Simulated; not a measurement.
A plane-wave DFT run (scalar-relativistic PAW potentials unless the input names others): input and command.

```yaml
crystal:
  lattice:
    - [3.5772042995, 0.0, 0.0]
    - [0.0, 3.5772042995, 0.0]
    - [0.0, 0.0, 5.183706894]
  atoms:
    - { symbol: Hf, position: [0.5, 0.5, 0.5] }
    - { symbol: Hf, position: [0.0, 0.0, 0.0] }
    - { symbol: O, position: [0.0, 0.5, 0.69996345] }
    - { symbol: O, position: [0.5, 0.0, 0.80003655] }
    - { symbol: O, position: [0.5, 0.0, 0.30003655] }
    - { symbol: O, position: [0.0, 0.5, 0.19996345] }
basis:
  ecutwfc: 420
kpoints:
  mp_grid: { grid: [6, 6, 4] }
hamiltonian:
  xc: pbe
scf:
  occupations: { method: gaussian, width: 0.02 }
  max_iter: 80
output:
  forces: true
  eigenvalues: true
  stress: true
total_charge: -6
```

```bash
dft run input.yaml --threads 1 --pin off --max-ram 2560MiB --backend cpu --events-out ev --progress --plain --runs-dir out
```

Abridged log:
```
Basis set: ecut = 420 eV, 1277 PW (Γ), exchange–correlation on 48×48×72 points (8 copies of the dense FFT grid, shifted against one another)
Bands: 50, of which v1, the nominal top of the filled ones, is band 41 counted from 1 (40 counted from 0)
Symmetry: 16 space group operations
k-points: 30 of 144
SCF iter   1: F=—  HF=-33655.364082 eV  |F-HF|=—  |Δ(HF+E_count)|=         —  Δρ=7.69e-1  dr2=3.62e2  ethr=1.77e-3  ⟨swp⟩=5.8  Hψ=5974  notcnv=0
SCF iter   2: F=—  HF=-33653.393326 eV  |F-HF|=—  |Δ(HF+E_count)|=    1.97e0  Δρ=5.74e-1  dr2=2.43e2  ethr=1.77e-3  ⟨swp⟩=4.8  Hψ=5220  notcnv=0  defer=99
SCF iter   3: F=—  HF=-33618.071341 eV  |F-HF|=—  |Δ(HF+E_count)|=    3.53e1  Δρ=2.63e-1  dr2=5.63e1  ethr=1.77e-3  ⟨swp⟩=5.0  Hψ=4473  notcnv=0  defer=95
SCF iter   4: F=—  HF=-33602.672133 eV  |F-HF|=—  |Δ(HF+E_count)|=    1.54e1  Δρ=1.07e-1  dr2=6.36e0  ethr=1.77e-3  ⟨swp⟩=3.9  Hψ=3828  notcnv=0  defer=96
SCF iter   5: F=—  HF=-33600.770621 eV  |F-HF|=—  |Δ(HF+E_count)|=    1.90e0  Δρ=5.50e-2  dr2=2.33e0  ethr=1.77e-3  ⟨swp⟩=3.1  Hψ=3279  notcnv=0  defer=94
SCF iter   6: F=—  HF=-33600.157740 eV  |F-HF|=—  |Δ(HF+E_count)|=   6.13e-1  Δρ=2.23e-2  dr2=2.24e-1  ethr=1.77e-3  ⟨swp⟩=2.9  Hψ=3088  notcnv=0  defer=73
automatic band count: iteration 6 solves 49 bands in place of 50: the levels show a gap, and the empty bands left out lie too high to hold charge; the band table lists the bands solved (type scf.n_extra_bands for more)
SCF iter   7: F=—  HF=-33600.058379 eV  |F-HF|=—  |Δ(HF+E_count)|=   9.94e-2  Δρ=9.95e-3  dr2=4.26e-2  ethr=2.73e-4  ⟨swp⟩=2.2  Hψ=2722  notcnv=0  defer=43
automatic band count: iteration 7 solves 48 bands in place of 49: the levels show a gap, and the empty bands left out lie too high to hold charge; the band table lists the bands solved (type scf.n_extra_bands for more)
SCF iter   8: F=—  HF=-33600.050565 eV  |F-HF|=—  |Δ(HF+E_count)|=   7.81e-3  Δρ=3.27e-3  dr2=4.68e-3  ethr=5.19e-5  ⟨swp⟩=2.8  Hψ=2907  notcnv=0  defer=43
SCF iter   9: F=—  HF=-33600.046690 eV  |F-HF|=—  |Δ(HF+E_count)|=   3.87e-3  Δρ=1.86e-3  dr2=1.69e-3  ethr=5.71e-6  ⟨swp⟩=2.0  Hψ=2377  notcnv=0  defer=43
SCF iter  10: F=—  HF=-33600.045470 eV  |F-HF|=—  |Δ(HF+E_count)|=   1.22e-3  Δρ=7.83e-4  dr2=2.64e-4  ethr=2.06e-6  ⟨swp⟩=2.0  Hψ=2624  notcnv=0  defer=43
SCF iter  11: F=—  HF=-33600.045252 eV  |F-HF|=—  |Δ(HF+E_count)|=   2.18e-4  Δρ=7.13e-5  dr2=2.01e-6  ethr=3.22e-7  ⟨swp⟩=2.0  Hψ=2625  notcnv=0  defer=43
SCF iter  12: F=—  HF=-33600.045229 eV  |F-HF|=—  |Δ(HF+E_count)|=   2.31e-5  Δρ=8.67e-6  dr2=3.33e-8  ethr=1.22e-10  ⟨swp⟩=9.1  Hψ=8074  notcnv=0
SCF iter  13: F=-33600.045229 eV  HF=-33600.045229 eV  |F-HF|=3.13e-10  |Δ(HF+E_count)|=   3.51e-9  Δρ=1.86e-6  dr2=1.32e-9  ethr=4.06e-11  ⟨swp⟩=2.3  Hψ=4651  notcnv=0
SCF 1 converged in 13 iterations: F = -33600.045229 eV  dr2 = 1.32e-9
SCF converged after 13 iterations
Free energy (F): -33600.045229 eV
Harris-Foulkes:  -33600.045229 eV  (|F-HF|=3.13e-10)
Internal energy: -33600.043756 eV  (E = F + TS)
E sigma→0 (E₀):  -33600.044493 eV
Entropy (-TS):   -0.001474 eV (-0.246 meV/atom)
Fermi energy:    20.905881 eV
--- Forces (eV/Å), atoms counted from 1 ---
  atom   1  Hf     0.00000000     0.00000000     0.00000000
  atom   2  Hf     0.00000000     0.00000000     0.00000000
  atom   3  O      0.00000000     0.00000000     2.87312435
  atom   4  O      0.00000000     0.00000000    -2.87312435
  atom   5  O      0.00000000     0.00000000    -2.87312435
  atom   6  O      0.00000000     0.00000000     2.87312435
--- Stress (GPa, compression-positive) ---
       -5.493454       0.000000       0.000000
        0.000000      -5.493454       0.000000
        0.000000       0.000000     -29.107533
  P = ⅓ Tr σ = -13.3648 GPa (-133.648 kbar)
```

Task: What is wrong with this input?

Result: The fault is a net charge on a solid that should be neutral, 6 electrons a cell too many, offset by a uniform background, so that energy and pressure hang on that convention (total_charge: not typed → -6, the first being the value of the sound run). Setting it back cures it. The run converged all the same, with a total energy on another zero, pressure -13.36 GPa (with the neutralising background of the charged cell), largest force 2.873 eV/Å, no gap on the mesh, so convergence alone doesn't show that an input is right. A reference run on usual settings, whose relaxation ended at this geometry, converged, and the end of its own relaxation has pressure 5.67 GPa, largest force 0.000 eV/Å, gap on the mesh 4.67 eV (its cell was held, or driven to that pressure on purpose).

Time: 10 s on 1 thread of Intel(R) Xeon(R) Platinum 8375C CPU @ 2.90GHz (Ice Lake), with other jobs on the host, peak memory 0.44 GiB.